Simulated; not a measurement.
**Structures of SbPd: which is lowest?**

Plane-wave DFT with scalar-relativistic PAW potentials, cutoff 420 eV, Γ-centred meshes chosen by cell and gap, Gaussian smearing with energies taken to zero width. Every cell was relaxed (cell and atoms) in a run of its own, within the symmetry of its start. Functional: PBEsol.

Relaxed structures (starts from databases or built by putting these elements on another compound's sites):
A. Pm-3m, 2 atoms in the computed cell, a = 3.358 Å; sites (symmetry × multiplicity) Sb m-3m × 1, Pd m-3m × 1; start: built
B. P6_3/mmc, 4 atoms in the computed cell, a = 4.088 Å, c = 5.571 Å; sites (symmetry × multiplicity) Sb -6m2 × 2, Pd -3m. × 2; start: database

**Question.** Rank them by energy. Could pressure change the order?

**Answer.**
| structure | group | E − E(lowest) (meV/atom) | V (Å³/atom) | gap on mesh (eV) |
| --- | --- | --- | --- | --- |
| B | P6_3/mmc | 0.0 | 20.16 | 0.00 |
| A | Pm-3m | 178 | 18.93 | 0.00 |

B is lowest, 178 meV/atom under A. A is denser by 1.23 Å³/atom, so pressure favours it: ΔE/ΔV, with ΔE in eV and 1 eV/Å³ = 160.2 GPa, gives about 23 GPa for equal enthalpy if both cells were rigid; at such pressures compression changes ΔV much, so this is a scale only. Other structures may lie lower than all of these, and vibrations aren't counted.

Spin-orbit coupling is left out, which matters for the bands of heavy elements.

Of two timed runs behind this (PBEsol cell relaxation; inputs of 2 to 4 atoms), the shorter needed 9.6 s of wall time and the longer 92 s, on one thread of Arm Neoverse V1 or Intel Xeon Platinum 8488C (Sapphire Rapids). Launch command: `dft run input.yaml --threads 1 --pin off --max-ram 2560MiB --backend cpu --events-out ev --progress --plain --runs-dir out`. The hosts were shared, so the times are rough. The program was a development build.
